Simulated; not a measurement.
TlNO2, space group P1, a comparison of functionals at one structure

With the DFT code, driven from Python.

The cells in order, each with its output:

In [1]:
```python
import dft as az
```

In [2]:
```python
cell = (
    az.Lattice.of([3.840657, 0.0, 0.0], [0.17404, 4.288925, 0.0], [0.386197, 0.753287, 4.57689])
    .atom("Tl", [0.984483, 0.978217, 0.028119])
    .atom("N", [0.477942, 0.432384, 0.568638])
    .atom("O", [0.392706, 0.414313, 0.313279])
    .atom("O", [0.644871, 0.675085, 0.589963])
)
```

In [3]:
```python
cell.resolved().tree()["lattice"]
```
Out [3]:
```text
((3.840657, 0.0, 0.0), (0.17404, 4.288925, 0.0), (0.386197, 0.753287, 4.57689))
```

In [4]:
```python
base = (
    cell.calculation()
    .kpoints(length=17)
    .occupations("fixed")
    .scf(tolerance=1e-09)
    .stress()
)
```

In [5]:
```python
rows = []
for value in ["pbesol", "blyp", "lda"]:
    data = base.functional(value).run(threads=1).report
    rows.append((value, data["free_energy_ev"] / len(data["lattice"]["sites"]), data["n_iterations"], sum(data["stress_gpa"][i][i] for i in range(3)) / 3, data["n_kpoints"]))
```
```text
DeckWarning: basis.ecutwfc = 420 eV, auto-derived from the records' recommended cutoffs: set by Tl (normal level)
DeckWarning: output.stress: scf.convergence.dr2_threshold = 1e-9 eV is looser than the 4e-10 eV advised for a printed stress (1e-10 eV for each atom of the cell: 4). What an SCF threshold leaves in a stress goes as its square root, and in the free energy as the threshold itself, and one threshold admits the most on a small cell: of the crystals measured, under no hybrid functional and no lock of [...]
```

In [6]:
```python
print("  functional   F/atom (eV)    iterations       P (GPa)      k-points")
for row in rows:
    print(f"{str(row[0]):>12s}  {row[1]:12.5f}  {row[2]:12d}  {row[3]:12.3f}  {row[4]:12d}")
```
```text
  functional   F/atom (eV)    iterations       P (GPa)      k-points
      pbesol   -3198.09622            10        -3.526            36
        blyp   -3248.22778            10         0.722            36
         lda   -3156.75971            10        -6.453            36
```

From lowest to highest: LDA (-6.5 GPa), PBEsol (-3.5 GPa) and BLYP (0.7 GPa). At a fixed cell a lower pressure usually means a smaller equilibrium volume, so LDA prefers the smallest cell and BLYP the largest. Gaps by band count in the reports: PBEsol 1.71 eV, BLYP 1.82 eV and LDA 1.63 eV (Kohn-Sham values on this mesh, as a rule under measured gaps).

Notes:
- Pressure is positive in compression.
- Spin-orbit coupling, which matters for elements this heavy, is left out.
- The structure comes from a database of computed cells and needn't be a stable or known phase.
- Warnings are shown shortened and without file and line.
- Total energies of different functionals can't be compared; pressures, moments and gaps at this one structure can.
- Finished in 13 s on 1 thread of Arm Neoverse V2 (shared host), peak memory 0.42 GiB.
